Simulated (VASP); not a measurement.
Crystal: GaAs.

```
As Ga
1.0
     3.99359    0.00000    0.00000
    -1.99680    3.45855    0.00000
     0.00000    0.00000    6.58611
As Ga
2 2
Direct
  0.66667 0.33333 0.87402
  0.33333 0.66667 0.37402
  0.66667 0.33333 0.49998
  0.33333 0.66667 0.99998
```

Measurements of this composition are mostly on another form, of space group No. 216.

| Quantity | Value |
| --- | --- |
| Program | VASP 6.6.1 |
| Task | relaxation of cell and atoms |
| Functional | optB88-vdW |
| Potentials or basis | VASP PAW PBE potentials, release 64 (As, Ga_d) |
| Cutoff | 600 eV |
| k mesh | 8 × 8 × 4 |
| Occupations | fermi-dirac, width 0.05 eV |
| Spin | no spin polarisation |

At the start: pressure 2.6 GPa; volume 22.74 Å³/atom.

Question: How do energy, volume and symmetry change on relaxing?

Answer: Over 7 steps the energy falls by 7.3 meV/atom and the volume is 23.67 Å³/atom (+4.1 %); space group P6_3mc (No. 186, to 0.05 Å).

The path:
```
step  energy change (eV)  largest force (eV/Å)  pressure (GPa)  volume (Å³)
   1              0.0000                0.0256            2.62        90.97
   2             -0.0260                0.0041           -0.77        95.96
   3             -0.0291                0.0025            0.00        94.67
   4             -0.0291                0.0031            0.06        94.59
   5             -0.0292                0.0052            0.06        94.60
   6             -0.0292                0.0051            0.05        94.60
   7             -0.0292                0.0030            0.00        94.66
```

Final structure:
```yaml
crystal:
  lattice:
    - [4.04559, 0.00000, 0.00000]
    - [-2.02279, 3.50358, 0.00000]
    - [0.00000, 0.00000, 6.67849]
  atoms:
    - { symbol: As, position: [0.66667, 0.33333, 0.87384] }
    - { symbol: As, position: [0.33333, 0.66667, 0.37384] }
    - { symbol: Ga, position: [0.66667, 0.33333, 0.50016] }
    - { symbol: Ga, position: [0.33333, 0.66667, 0.00016] }
```

Caveat: the PAW data sets were made with another functional, which shifts forces and pressure a little.

Run time: the optB88-vdW cell relaxation behind this (4 atoms in its input) needed 7.7 min (wall time) on one MPI rank of Intel Xeon Platinum 8559C (Emerald Rapids). Launch command: `mpirun -np 1 vasp_std > vasp.out`. The host was shared with other jobs.
